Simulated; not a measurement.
Crystal: Li3ClO.

```
Cl O Li
1.0
     3.90834    0.00000    0.00000
     0.00000    3.90834    0.00000
     0.00000    0.00000    3.90834
Cl O Li
1 1 3
Direct
  0.00000 0.00000 0.00000
  0.50000 0.50000 0.50000
  0.50000 0.50000 0.00000
  0.50000 0.00000 0.50000
  0.00000 0.50000 0.50000
```

The cell comes from a database or a generator and needn't be the stable form of this composition.

Base run:

| Quantity | Value |
| --- | --- |
| Program | unnamed code |
| Functional | PBEsol |
| Potentials or basis | built-in PAW |
| Cutoff | 420 eV |
| Density cutoff | 1680 eV |
| k mesh | 7 × 7 × 7 |
| Occupations | fermi-dirac, width 0.05 eV |
| Spin | no spin polarisation |

Its results: band gap on the k mesh 4.63 eV, indirect (least direct gap 4.86 eV); pressure -2.7 GPa.

Problem. The run is repeated on the same cell with these changes: functional from PBEsol to LDA. What comes out?

Solution. Band gap on the k mesh 4.60 eV, indirect (least direct gap 4.77 eV); pressure -5.5 GPa.

LDA binds more tightly than PBEsol, so the same cell stands under less pressure.

Caveats: the PAW data sets come from PBE, with cores solved anew for the run's functional, which leaves a small shift of forces and pressure.

Not every run made on this cell is shown here.

Wall-clock times with 5 atoms in the input: PBEsol band structure, 3 s; LDA band structure, 4 s. They ran on one thread of Intel Xeon at 2.3 GHz. Launch command: `dft run input.yaml --threads 1 --pin off --max-ram 3584MiB --backend cpu --events-out ev --progress --plain --runs-dir out`. This isn't a like-for-like benchmark. The hosts were shared with other jobs. The program was a development build.
